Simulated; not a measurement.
Crystal: TiSi.

```
Ti Si
1.0
     3.79895    0.00000    0.00000
     0.00000    1.80670    2.13948
     0.00000   -1.80670    2.13948
Ti Si
1 1
Cartesian
  0.0000 0.0000 0.1919
  1.8995 0.0000 2.3819
```

The cell comes from a database or a generator and needn't be the stable form of this composition.

| Item | Value |
| --- | --- |
| Program | unnamed code |
| Task | single point |
| Functional | PBEsol |
| Potentials or basis | built-in PAW |
| Cutoff | 420 eV (not typed: the program's choice for these potentials) |
| k mesh | 7 × 10 × 10 |
| Occupations | fermi-dirac, width 0.05 eV |
| Spin | no spin polarisation |

On this cell: pressure -4.5 GPa; largest force 0.042 eV/Å; band gap on the k mesh none (metal or under the smearing width).

The same run follows on a disturbed copy (atoms moved at random, drawn with an rms of 0.05 Å):

```
CELL_PARAMETERS angstrom
3.79895 0.00000 0.00000
0.00000 1.80670 2.13948
0.00000 -1.80670 2.13948
ATOMIC_POSITIONS crystal
Ti 0.00184 0.04529 0.05944
Si 0.50296 0.55585 0.56563
```

Problem. What does the disturbed cell give?

Solution. The energy (extrapolated to zero smearing) moves by -0.1 meV/atom; pressure -4.5 GPa; largest force 0.067 eV/Å; band gap on the k mesh none (metal or under the smearing width).

Forces in eV/Å, atoms in the order of the input:
```
Ti   0.034  0.049  0.029
Si  -0.035 -0.049 -0.029
```

Stress tensor (GPa, compression positive):
```
-3.83  0.01  0.01
 0.01 -4.19  0.00
 0.01  0.00 -5.44
```

Caveats: the PAW data sets come from PBE, with cores solved anew for the run's functional, which leaves a small shift of forces and pressure.

Of two timed runs behind this (PBEsol single point; inputs of 2 atoms), the shorter took 5 s of wall time and the longer 11 s, on one thread of Intel Xeon at 2.3 GHz. Launch command: `dft run input.yaml --threads 1 --pin off --max-ram 3584MiB --backend cpu --events-out ev --progress --plain --runs-dir out`. The hosts were shared with other jobs. The program was a development build.
